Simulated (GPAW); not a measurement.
# AgPd (R-3m) in GPAW: equation of state

Aim: energy against volume of AgPd in PBE, for its equilibrium volume and stiffness.

Everything below comes from runs of GPAW 26.7.0. Logs are shortened: lines on timing, memory, paths and dates and some standing lists are left out, and cuts for length are marked. The log counts tension as positive stress, the text compression.

## (1) Starting point

It takes space group R-3m (No. 166, trigonal). Conventional cell: a = 2.824 Å, b = 2.824 Å, c = 13.903 Å, α = 90.00°, β = 90.00°, γ = 120.00°. Ag (site symmetry -3m) has 6 Ag at 2.82 Å and 6 Pd at 2.83 Å as nearest neighbours. Pd (site symmetry -3m) is surrounded by 6 Pd at 2.82 Å and 6 Ag at 2.83 Å.

The cell comes from a database or a generator and needn't be the stable form of this composition.

## (2) Equation of state, PBE

The input, run.py:

```python
from ase import Atoms
from ase.eos import EquationOfState
from ase.io import Trajectory
from ase.units import GPa
from ase.parallel import parprint
from gpaw import GPAW, PW

atoms = Atoms(['Ag', 'Pd'],
              cell=[[1.4119428162, 0.815185565, 4.6343553347],
                    [-1.4119428162, 0.815185565, 4.6343553347],
                    [0.0, -1.63037113, 4.6343553347]],
              scaled_positions=[[0.0, 0.0, 0.0],
                                [0.5, 0.5, 0.5]],
              pbc=True)

traj = Trajectory('eos.traj', 'w')
volumes, energies = [], []
for x in [0.94, 0.96, 0.98, 1.0, 1.02, 1.04, 1.06]:
    a = atoms.copy()
    a.set_cell(atoms.cell * x**(1 / 3), scale_atoms=True)
    calc = GPAW(mode=PW(600),
                xc='PBE',
                kpts={'size': (11, 11, 11), 'gamma': True},
                occupations={'name': 'fermi-dirac', 'width': 0.05},
                nbands=30,
                convergence={'density': 1e-05, 'energy': 1e-05},
                maxiter=150,
                txt=f'eos-{x:.2f}.txt')
    a.calc = calc
    energies.append(a.get_potential_energy(force_consistent=True))
    volumes.append(a.get_volume())
    p = -a.get_stress()[:3].mean() / GPa
    calc.write(f'eos-{x:.2f}.gpw')
    traj.write(a)
    parprint(f'{x:.2f} {volumes[-1]:10.4f} A^3 {energies[-1]:14.6f} eV {p:9.3f} GPa', flush=True)

v0, e0, B = EquationOfState(volumes, energies, eos='birchmurnaghan').fit()
parprint(f'V0 = {v0:.4f} A^3, E0 = {e0:.6f} eV, B0 = {B / GPa:.2f} GPa')
```

Potentials or basis: GPAW PAW data sets (gpaw-data 1.2.1), pw.

The run is started by

```console
OMP_NUM_THREADS=1 mpirun -n 4 gpaw python run.py
```

Log:

```text
__  _  _
 | _ |_)|_||  |
 |__||  | ||/\| - 26.7.0

Input parameters:
  mode=PW(ecut=600.0),
  convergence={'density': 1e-05, 'energy': 1e-05},
  kpts=MonkhorstPack(size=(11, 11, 11), gamma=True),
  maxiter=150,
  nbands=30,
  occupations=Occupations(name='fermi-dirac', width=0.05),
  xc=XC(name='PBE')

Diagonalizing LCAO Hamiltonian
Converting LCAO to pw mode

       Pd

       Ag

Atoms  # Å, Bohr magnetons
|   | symbol |        x |        y |        z |    initial magnetic moments |
|---|--------|----------|----------|----------|-----------------------------|
| 0 |     Ag | 0.000000 | 0.000000 | 0.000000 | ( 0.0000,  0.0000,  0.0000) |
| 1 |     Pd | 0.000000 | 0.000000 | 6.809625 | ( 0.0000,  0.0000,  0.0000) |

Unit cell  # Å
| periodic |         x |         y |        z |  lengths |    angles |
|----------|-----------|-----------|----------|----------|-----------|
|      yes |  1.383120 |  0.798544 | 4.539750 | 4.812486 | 33.404997 |
|      yes | -1.383120 |  0.798544 | 4.539750 | 4.812486 | 33.404997 |
|      yes |  0.000000 | -1.597089 | 4.539750 | 4.812486 | 33.404997 |

Number of symmetries: 12
Symmetry operations  # r_c * U_cc + t_c -> r_c
|    | kind |            matrix            |
|----|------|------------------------------|
|  0 |  E   |  1, 0, 0,  0, 1, 0,  0, 0, 1 |
|  1 |  σ   |  1, 0, 0,  0, 0, 1,  0, 1, 0 |
|  2 |  σ   |  0, 1, 0,  1, 0, 0,  0, 0, 1 |
|  3 |  C3  |  0, 1, 0,  0, 0, 1,  1, 0, 0 |
|  4 |  C3  |  0, 0, 1,  1, 0, 0,  0, 1, 0 |
|  5 |  σ   |  0, 0, 1,  0, 1, 0,  1, 0, 0 |
|  6 |  C2  |  0, 0,-1,  0,-1, 0, -1, 0, 0 |
|  7 |  S6  |  0, 0,-1, -1, 0, 0,  0,-1, 0 |
|  8 |  S6  |  0,-1, 0,  0, 0,-1, -1, 0, 0 |
|  9 |  C2  |  0,-1, 0, -1, 0, 0,  0, 0,-1 |
| 10 |  C2  | -1, 0, 0,  0, 0,-1,  0,-1, 0 |
| 11 |  i   | -1, 0, 0,  0,-1, 0,  0, 0,-1 |

BZ-sampling:
  Number of BZ points: 1331
  Number of IBZ points: 146

  Monkhorst-Pack size: [11, 11, 11]
  Monkhorst-Pack shift: [0, 0, 0]

K-points  # in reciprocal-cell coordinates
|     |                                coordinates |     weight |
|-----|--------------------------------------------|------------|
|   0 | (  0.00000000,   0.00000000,   0.00000000) | 0.00075131 |
|   1 | (  0.09090909,   0.00000000,  -0.09090909) | 0.00450789 |
|   2 | (  0.09090909,   0.00000000,   0.00000000) | 0.00450789 |
|   3 | (  0.09090909,   0.09090909,  -0.09090909) | 0.00450789 |
|   4 | (  0.09090909,   0.09090909,   0.00000000) | 0.00450789 |
|   5 | (  0.09090909,   0.09090909,   0.09090909) | 0.00150263 |
|   6 | (  0.18181818,  -0.09090909,  -0.09090909) | 0.00450789 |
|   7 | (  0.18181818,   0.00000000,  -0.18181818) | 0.00450789 |
|   8 | (  0.18181818,   0.00000000,  -0.09090909) | 0.00901578 |
|   9 | (  0.18181818,   0.00000000,   0.00000000) | 0.00450789 |
| ... |                                            |            |
| 145 | (  0.45454545,   0.45454545,   0.45454545) | 0.00150263 |

Plane wave coefficients: 1033
Cutoff: 600.0 eV

Spin-components: 1 (collinear spins)
Bands:           30
Projectors:      12
Spin-degeneracy: 2
Datatype:        complex128

Parallelization:
  kpt:    4
  domain: 1
  band:   1

Density:
  Valence electrons: 33.0
  Components: 1
  Grid points: [28 28 28]
  Charge: 0.0  # |e|

Potential:
  Grid points: [28 28 28]

species:
  Ag:
    name:    Silver
    Z:       47.0
    valence: 17
    core:    30
    charge:  0.0  # [|e|]
    compensation charges:
      type: gauss
      rc: 0.40  # [Å]
      lmax: 2
    cutoffs:
      filter: 2.35  # [Å]
      core: 2.19  # [Å]
    projectors
    | kind |    occ | energy [eV] | rcut [Å] |
    |------|--------|-------------|----------|
    |   5s |  1.000 |      -4.401 |    1.286 |
    |   4p |  6.000 |     -58.577 |    1.328 |
    |   5p |  0.000 |      -0.738 |    1.328 |
    |   4d | 10.000 |      -7.446 |    1.180 |
    |    s |        |      22.811 |    1.286 |
    |    d |        |      19.766 |    1.180 |

    Using partial waves for Ag as LCAO basis

  Pd:
    name:    Palladium
    Z:       46.0
    valence: 16
    core:    30
    charge:  0.0  # [|e|]
    compensation charges:
      type: gauss
      rc: 0.38  # [Å]
      lmax: 2
    cutoffs:
      filter: 2.38  # [Å]
      core: 2.28  # [Å]
    projectors
    | kind |    occ | energy [eV] | rcut [Å] |
    |------|--------|-------------|----------|
    |   5s |  0.000 |      -3.315 |    1.228 |
    |   4p |  6.000 |     -51.209 |    1.360 |
    |   5p |  0.000 |      -0.314 |    1.360 |
    |   4d | 10.000 |      -4.047 |    1.228 |
    |    s |        |      23.896 |    1.228 |
    |    d |        |      23.165 |    1.228 |

    Using partial waves for Pd as LCAO basis

Reference energy: -281825.317072  # eV

eigensolver:
  PPCG
  Converge bands: occupied
  niter=2

density mixing:
  MSR1-Mixer
  Pratt-step length: 0.05
  Maximum mixing coefficient: 0.75
  Old densities: 10
  SVD Regularization: 0.005
  Good broyden scale: 1.0
  Trust region scale: 1.0
  Backstep threshold: 4.0
  History deletion threshold: 6.0
  Fourier metric: weight=20.0, sigma=0.015

occupation numbers:
  Fermi-Dirac:
    width: 0.0500  # eV

poisson solver:
  ecut: 4800.0  # eV

xc functional:
  name: PBE with 2 nearest neighbor stencil

convergence criteria:
[... 6 lines left out ...]
|iter     | |      energy | eigst |  dens |
|---------|-|-------------|-------|-------|
|iter:   1| |   -8.323719 | -0.14 |       |
|iter:   2| |   -7.764559 | -2.58 | -1.08 |
|iter:   3| |   -6.812137 | -1.83 | -1.16 |
|iter:   4| |   -6.771260 | -2.96 | -1.72 |
|iter:   5| |   -6.763575 | -3.65 | -2.10 |
|iter:   6| |   -6.762011 | -4.42 | -2.54 |
|iter:   7| |   -6.762018 | -5.81 | -3.35 |
|iter:   8| |   -6.762021c| -6.60 | -3.85 |
|iter:   9| |   -6.762020c| -7.78c| -4.42 |
|iter:  10| |   -6.762020c| -7.95c| -5.02c|

Converged in 10 steps
Energy contributions relative to reference atoms: (reference = -281825.317072)

Energy contributions:
  Kinetic:           4.769773
  Coulomb:          -8.939516
  Zero:             -0.015790
  External:          0.000000
  Xc:               -2.573307
  Entropy:          -0.006360
  Spinorbit:         0.000000
  ----------------------------
  Free energy:      -6.765200
  Extrapolated:     -6.762020

dipole moment: (-0.000000, -0.000000, -42.616234)  # |e|*Ang

Fermi level: 9.315
Eigenvalues  # (at kpt = [0.000, 0.000, 0.000])
| band index |      eig [eV] | occ [0-2] |
|------------|---------------|-----------|
|          0 |       -45.835 |     2.000 |
|        ... |               |           |
|          9 |         4.804 |     2.000 |
|         10 |         5.734 |     2.000 |
|         11 |         5.734 |     2.000 |
|         12 |         5.911 |     2.000 |
|         13 |         7.318 |     2.000 |
|         14 |         7.318 |     2.000 |
[... 8 lines left out ...]
|         23 |        31.191 |     0.000 |
|         24 |        31.504 |     0.000 |
|        ... |               |           |
|         29 |        37.982 |     0.000 |

No gap
No difference between direct/indirect transitions

Stress tensor  # eV/Ang^3
|         x |         y |         z |
|-----------|-----------|-----------|
| -0.088161 | -0.000000 | -0.000000 |
| -0.000000 | -0.088161 |  0.000000 |
| -0.000000 |  0.000000 | -0.086928 |

# Writing to eos-0.94.gpw (mode='')
```

Run time: 5.4 min. Hardware: 4 MPI ranks of Arm Neoverse V2, shared host; peak memory 0.31 GiB.

Results:

```yaml
Equilibrium_volume: 16.41 Å³/atom
Bulk_modulus_at_fixed_shape_and_positions: 127 GPa
Pressure_derivative_of_the_bulk_modulus: 5.6
```

Energy against volume, from the lowest point:
```csv
volume (Å³/atom),energy (meV/atom)
15.042,54.31
15.362,30.29
15.682,13.83
16.002,4.00
16.322,0.00
16.642,1.13
16.963,6.76
```

Caveat: the cell was scaled at fixed shape and fractional positions, which overstates the stiffness of a crystal with free parameters, most of all of layers and chains; the program warned that so skewed a cell can give wrong results.
